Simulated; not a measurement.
From input file to script: CaZnSO (distorted cell).

```yaml
crystal:
  lattice:
    - [3.7471, -0.0587, -0.0117]
    - [-1.9244, 3.3639, 0.0336]
    - [-0.0358, 0.0977, 11.3504]
  atoms:
    - { symbol: Ca, position: [0.3263, 0.6574, 0.7282] }
    - { symbol: Ca, position: [0.6641, 0.3301, 0.2283] }
    - { symbol: Zn, position: [0.9974, 0.0009, 0.501] }
    - { symbol: Zn, position: [0.0041, 0.0013, 0.9981] }
    - { symbol: S, position: [0.6588, 0.3412, 0.9178] }
    - { symbol: S, position: [0.3432, 0.6735, 0.4191] }
    - { symbol: O, position: [0.9997, 0.0062, 0.1669] }
    - { symbol: O, position: [0.9892, 0.0025, 0.6662] }
kpoints:
  mp_grid: { grid: [3, 3, 1] }
hamiltonian:
  xc: pbe
scf:
  occupations: { method: fermi_dirac, width: 0.05 }
output:
  write_density: true
  volumetric_format: npy
  elf: true
  xc_energy_on_converged_density: [revpbe, pbesol, pbe]
  stress: true
```

Launched from the shell:
```console
$ dft run input.yaml --threads 1 --pin off --max-ram 3072MiB --backend cpu --events-out ev --progress --plain --runs-dir out
Engine: dft, aarch64-unknown-linux-gnu
Pseudopotentials: kind: paw
Pseudopotential: Ca, paw, valence charge 10, recommended cutoff 420 eV (normal), Ca.paw
Pseudopotential: Zn, paw, valence charge 12, recommended cutoff 420 eV (normal), Zn.paw
Pseudopotential: S, paw, valence charge 6, recommended cutoff 420 eV (normal), S.paw
Pseudopotential: O, paw, valence charge 6, recommended cutoff 420 eV (normal), O.paw
Functional definition: PBE
  parameter kappa = 0.804
  parameter beta = 0.06672455060314922
  exchange = pbe_x(kappa = kappa, mu = beta*pi^2/3)
  correlation = pbe_c(beta = beta)
Crystal: 8 atoms, lattice volume = 141.777 Å³
Basis set: ecut = 420 eV, 2771 PW (Γ)
Bands: 42, of which v1, the nominal top of the filled ones, is band 34 counted from 1 (33 counted from 0)
Symmetry: 1 space group operations
Space group: P1 (ITA 1), of the structure as read, at distance tolerance 5.2e-5 Å
k-points: 5 of 9 (time reversal used)
Non-local potential: Ca, projectors of the file, l = 0: 3, l = 1: 2, l = 2: 2
Non-local potential: Zn, projectors of the file, l = 0: 2, l = 1: 2, l = 2: 3, l = 3: 1
Non-local potential: S, projectors of the file, l = 0: 2, l = 1: 2, l = 2: 2
Non-local potential: O, projectors of the file, l = 0: 2, l = 1: 2, l = 2: 1
PAW form: soft (Blöchl's): semilocal exchange-correlation on the pseudo side does not see the compensation charge
PAW one-centre angular grid: Ca, 110 points (default); XC on 64 Gauss nodes
PAW one-centre angular grid: Zn, 590 points (default); XC on 64 Gauss nodes
PAW one-centre angular grid: S, 110 points (default); XC on 64 Gauss nodes
PAW one-centre angular grid: O, 110 points (default); XC on 64 Gauss nodes
Initial density: superposition of atomic densities (neutral atoms: chi_scale 0, normalization atom), corrected by the library's trained network
Initial wavefunctions: pseudopotential atomic-orbital guess
Functional: x = pbe(κ = 0.804, μ = 0.2195149727645171), c = pbe(β = 0.06672455060314922)
Listed functional: x = revpbe(κ = 1.245, μ = 0.2195149727645171), c = pbe(β = 0.06672455060314922)
Listed functional: x = pbesol(κ = 0.804, μ = 0.12345679012345678), c = pbesol(β = 0.046)
Listed functional: x = pbe(κ = 0.804, μ = 0.2195149727645171), c = pbe(β = 0.06672455060314922)
SCF iter   1: F=—  HF=-13220.498364 eV  |F-HF|=—  |Δ(HF+E_count)|=         —  Δρ=2.31e-3  dr2=8.23e-3  ethr=1.77e-3  ⟨swp⟩=9.8  Hψ=1044  notcnv=0
preconditioner: auto → Resta (q_TF=auto, 2.414 Å⁻¹)  ε∞=4.6  [insulator: Δε(μ)=2.606 eV  Ē_g=13.184 eV  σ=0.050 eV  W_gap=1.00  n_scr=38 (ndim 8)  ℏωp=24.9 eV  f_vac=0.027  D(μ)=0.00/eV (n_scr^D=0)  ε∞_Penn≈4.6]
SCF iter   2: F=—  HF=-13220.499251 eV  |F-HF|=—  |Δ(HF+E_count)|=   8.88e-4  Δρ=1.14e-3  dr2=1.57e-3  ethr=1.21e-5  ⟨swp⟩=2.0  Hψ=380  notcnv=0  defer=2
SCF iter   3: F=—  HF=-13220.499328 eV  |F-HF|=—  |Δ(HF+E_count)|=   7.69e-5  Δρ=5.65e-4  dr2=3.35e-4  ethr=2.31e-6  ⟨swp⟩=2.0  Hψ=326  notcnv=0  defer=2
SCF iter   4: F=—  HF=-13220.499435 eV  |F-HF|=—  |Δ(HF+E_count)|=   1.07e-4  Δρ=1.66e-4  dr2=3.11e-5  ethr=4.93e-7  ⟨swp⟩=2.0  Hψ=256  notcnv=0  defer=2
SCF iter   5: F=—  HF=-13220.499462 eV  |F-HF|=—  |Δ(HF+E_count)|=   2.61e-5  Δρ=4.16e-5  dr2=2.70e-6  ethr=4.57e-8  ⟨swp⟩=2.0  Hψ=316  notcnv=0  defer=2
SCF iter   6: F=—  HF=-13220.499464 eV  |F-HF|=—  |Δ(HF+E_count)|=   2.70e-6  Δρ=3.61e-5  dr2=1.31e-6  ethr=3.97e-9  ⟨swp⟩=2.0  Hψ=326  notcnv=0  defer=2
SCF iter   7: F=—  HF=-13220.499464 eV  |F-HF|=—  |Δ(HF+E_count)|=   2.61e-7  Δρ=7.50e-6  dr2=1.19e-7  ethr=1.93e-9  ⟨swp⟩=2.0  Hψ=315  notcnv=0  defer=2
SCF iter   8: F=-13220.499464 eV  HF=-13220.499464 eV  |F-HF|=7.84e-9  |Δ(HF+E_count)|=   7.32e-8  Δρ=3.59e-6  dr2=2.13e-8  ethr=1.47e-10  ⟨swp⟩=9.4  Hψ=858  notcnv=0
SCF 1 converged in 8 iterations: F = -13220.499464 eV  dr2 = 2.13e-8
  greatest PAW one-centre occupation: 0.995 electrons in one spin orbital (limit 2), on the Ca atom at site 1 (counted from 0), in its partial waves of l = 0
SCF converged after 8 iterations
Free energy (F): -13220.499464 eV
Harris-Foulkes:  -13220.499464 eV  (|F-HF|=7.84e-9)
Internal energy: -13220.499464 eV  (E = F + TS)
E sigma→0 (E₀):  -13220.499464 eV
Fermi energy:    7.632891 eV
--- Per-component energies (eV) ---
  E_band       = -233.928297
  E_kinetic    = 1386.469454
  E_local      = -6207.192217  (includes V_loc(G=0)·N_el)
  E_nonlocal   = 1510.386954
  E_hartree    = 2448.767784
  E_xc         = -894.081684
  E_vxc        = -814.057100  (∫ρ·V_xc dr)
  E_paw        = -6891.060930  (= ΣΔE_a)
  E_vpaw       = -1007.078228  (= ΣTr[D̂ρ^β])
  E_aug_tail   = 0.004147  (compensation charges beyond the density's cutoff)
  E_ewald      = -4573.792973
  E_smearing   = -0.000000  (= −TS)
  E_closure    = -0.000000  (closes the sum)
  Σ components = -13220.499464   (vs F -13220.499464, Δ=0.00e0)
--- Stress (GPa, compression-positive) ---
        1.606385       2.115535       0.085840
        2.115535      -1.194008      -0.341519
        0.085840      -0.341519       1.551936
  P = ⅓ Tr σ = 0.6548 GPa (6.548 kbar)
--- E_xc of listed functionals on the converged density (eV per cell; not total energies) ---
  on the closing iteration's output density plus the core of the run's pseudopotentials (for a meta-GGA, its output tau too, plus the cores' where a run under it adds that), as the run's own E_xc is; on PAW an entry holds the one-centre parts besides; self-consistent for pbe alone
  E_xc = -7758.007864  revpbe
  E_xc = -7566.742929  pbesol
  E_xc = -7736.722404  pbe
--- Band table (eV; the first three rows and the last of 5) ---
  k-point 0: bands = ["-32.4563", "-32.3819", "-13.6939", "-13.6155", "-13.3841", "-13.3795", "-13.3094", "-13.3016", "-9.9139", "-9.7793", "-6.0308", "-5.8797", "0.3846", "0.4197", "0.4584", "0.5132", "0.5416", "0.6801", "0.7848", "0.7921", "0.8751", "0.8808", "2.2031", "2.9534", "4.5035", "4.5675", "4.6811", "4.7455", "4.8672", "5.9726", "6.0493", "6.1269", "6.2204", "6.3401", "8.9205", "9.6180", "10.8589", "11.8861", "12.0532", "12.1861", "12.2075", "12.3563"]
  k-point 1: bands = ["-32.4424", "-32.3682", "-13.7537", "-13.6642", "-13.5934", "-13.5144", "-13.4140", "-13.3374", "-9.6278", "-9.5127", "-5.5648", "-5.4168", "0.4191", "0.5144", "0.5421", "0.6163", "0.6313", "0.7379", "0.7771", "0.8137", "0.8444", "0.9084", "2.3110", "2.4762", "3.4005", "3.6061", "4.5408", "4.5748", "4.6707", "4.7220", "5.2731", "5.5255", "5.6384", "5.7610", "10.4414", "10.6102", "10.8651", "11.3771", "11.7795", "12.0783", "12.4359", "12.7494"]
  k-point 2: bands = ["-32.4397", "-32.3653", "-13.7654", "-13.6871", "-13.5918", "-13.5165", "-13.4251", "-13.3464", "-9.6266", "-9.4948", "-5.5102", "-5.3601", "0.4232", "0.5402", "0.5551", "0.6178", "0.6609", "0.7278", "0.7736", "0.8066", "0.8354", "0.9071", "2.3552", "2.5164", "3.5075", "3.6442", "4.4209", "4.5680", "4.5785", "4.7702", "5.3135", "5.3653", "5.5525", "5.5933", "10.1088", "10.2979", "11.0161", "11.4084", "11.7751", "12.1865", "12.2672", "12.6464"]
  k-point 4: bands = ["-32.4421", "-32.3673", "-13.7420", "-13.6766", "-13.5886", "-13.5165", "-13.4136", "-13.3396", "-9.6569", "-9.4971", "-5.5611", "-5.4077", "0.4244", "0.4923", "0.5454", "0.6068", "0.6256", "0.7431", "0.7796", "0.8124", "0.8461", "0.9141", "2.3625", "2.5191", "3.4131", "3.6382", "4.5043", "4.5517", "4.6724", "4.6750", "5.2877", "5.5027", "5.6556", "5.7242", "10.3059", "10.5528", "10.8605", "11.4148", "11.8077", "12.1202", "12.4158", "12.6929"]
```

Script `scf_caznso.py`:
```python
# -*- coding: utf-8 -*-
from pathlib import Path

import dft as az
import numpy as np


def main():
    structure = (
        az.Lattice.of((3.7471, -0.0587, -0.0117), (-1.9244, 3.3639, 0.0336), (-0.0358, 0.0977, 11.3504))
        .atom("Ca", (0.3263, 0.6574, 0.7282))
        .atom("Ca", (0.6641, 0.3301, 0.2283))
        .atom("Zn", (0.9974, 0.0009, 0.501))
        .atom("Zn", (0.0041, 0.0013, 0.9981))
        .atom("S", (0.6588, 0.3412, 0.9178))
        .atom("S", (0.3432, 0.6735, 0.4191))
        .atom("O", (0.9997, 0.0062, 0.1669))
        .atom("O", (0.9892, 0.0025, 0.6662))
    )

    base = (
        structure.calculation()
        .functional("PBE")
        .occupations("fermi_dirac", width=0.05)
        .kpoints(3, 3, 1)
        .compute(density=True, electron_localization_function=True, output_files={"volumetric_format": "npy"}, stress=True)
        .xc_energy_on_converged_density(["revpbe", "pbesol", "pbe"])
    )
    done = base.run(threads=1)
    data = done.report

    for key in ("converged", "n_iterations", "n_electrons", "n_kpoints", "n_pw", "n_symmetry_ops", "free_energy_ev", "fermi_energy_ev"):
        print(f"{key:18s} {data[key]}")

    folder = Path(done.write_results("elf"))
    elf = np.load(folder / "elf.npy")
    peak = np.unravel_index(elf.argmax(), elf.shape)
    print(f"largest ELF {elf.max():.3f} at grid fractions", np.round(np.array(peak) / elf.shape, 3))
    for level in (0.2, 0.5, 0.7, 0.8, 0.9):
        print(f"share of the cell with ELF over {level}: {np.mean(elf > level):.3f}")

    print("other functionals on this density (not self-consistent, eV)")
    for entry in data.get("xc_energy_on_converged_density", []):
        print(entry["functional"], {k: round(v, 3) for k, v in entry.items() if isinstance(v, float)})

    stress = np.array(data["stress_gpa"])
    print(f"pressure {np.trace(stress) / 3:.3f} GPa")
    print(np.round(stress, 3) + 0.0)


if __name__ == "__main__":
    main()
```

```console
$ python scf_caznso.py
DeckWarning: basis.ecutwfc = 420 eV, auto-derived from the records' recommended cutoffs: set by Ca (normal level)
converged          True
n_iterations       8
n_electrons        68.0
n_kpoints          5
n_pw               2771
n_symmetry_ops     1
free_energy_ev     -13220.499464035089
fermi_energy_ev    7.632890956066012
largest ELF 0.899 at grid fractions [0.667 0.37  0.838]
share of the cell with ELF over 0.2: 0.447
share of the cell with ELF over 0.5: 0.276
share of the cell with ELF over 0.7: 0.178
share of the cell with ELF over 0.8: 0.101
share of the cell with ELF over 0.9: 0.000
other functionals on this density (not self-consistent, eV)
revpbe {'e_xc_with_core_ev': -7758.008, 'free_energy_ev': -13241.785}
pbesol {'e_xc_with_core_ev': -7566.743, 'free_energy_ev': -13050.525}
pbe {'e_xc_with_core_ev': -7736.722, 'free_energy_ev': -13220.499}
pressure 0.655 GPa
[[ 1.606  2.116  0.086]
 [ 2.116 -1.194 -0.342]
 [ 0.086 -0.342  1.552]]
```
(Warnings from the package without file and line.)

What to keep in mind:
- Absolute energies stand on the zero of these potentials, so only differences at equal settings mean something. A total without «per atom» is that of the cell as typed.
- Energy and stress may still move on a finer k-point mesh.
- An absolute Fermi energy rests on an arbitrary zero of the periodic potential and has no direct meaning.
- Pressure is positive in compression.
- In a crystal with a gap the Fermi level's place inside it depends on smearing and mesh.
- Grid values close to the nuclei reflect the PAW or pseudopotential construction, not the all-electron fields.
- The cell is a database structure, distorted on purpose.
- Run time: 7 s on 1 thread of Arm Neoverse V2, with other jobs on the host, peak memory 0.42 GiB.

(A comment or docstring line of the script was reworded after the run, the code is as it ran; lines on the test bed's own set-up are left out of the output.)
